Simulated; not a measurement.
# MgAu under changes of volume

One of the cells (17.307 Å³/atom); the others are scaled copies at fixed shape and fractional positions:

```
Au Mg
1.0
     3.25900    0.00000    0.00000
     0.00000    3.25900    0.00000
     0.00000    0.00000    3.25900
Au Mg
1 1
Direct
  0.00000 0.00000 0.00000
  0.50000 0.50000 0.50000
```

| Property | Result |
| --- | --- |
| Program | unnamed code |
| Functional | LDA |
| Potentials or basis | built-in PAW |
| Cutoff | 420 eV (not typed: the program's choice for these potentials) |
| k mesh | 8 × 8 × 8 |
| Occupations | fermi-dirac, width 0.05 eV |
| Spin | no spin polarisation |

| volume (Å³/atom) | energy over the lowest point (meV/atom) | pressure (GPa) |
| --- | --- | --- |
| 16.269 | ? | ? |
| 16.615 | 0.00 | 0.8 |
| 16.961 | 0.71 | -1.3 |
| 17.307 | 5.61 | -3.1 |
| 17.653 | 14.19 | -4.7 |
| 17.999 | 26.02 | -6.1 |
| 18.345 | 40.71 | -7.4 |

Task: What does the run at 16.269 Å³/atom give?

Result: Energy over the lowest point 4.04 meV/atom; pressure 3.1 GPa.

Worked out: A Birch-Murnaghan fit of order 3 (a polynomial in V^(-2/3)) to the other rows has its minimum at 16.73 Å³/atom with B0 = V·E''(V) = 102 GPa and B' = 5.1. It gives 4.03 meV/atom at 16.269 Å³/atom, against the run's 4.04, and -dE/dV = 3.1 GPa, against 3.1.

Energies are extrapolated to zero smearing.

Caveats: the PAW data sets come from PBE, with cores solved anew for the run's functional, which leaves a small shift of forces and pressure.

Run times: 7 timed runs behind this (LDA single point; inputs of 2 atoms) took 0.64 to 1.1 s of wall time each (median 0.83 s), on 2 threads of Arm Neoverse V2. Launch command: `dft run input.yaml --threads 2 --pin off --max-ram 5632MiB --backend cpu --events-out ev --progress --plain --runs-dir out`. The hosts were shared, so the times are rough. The program was a development build.
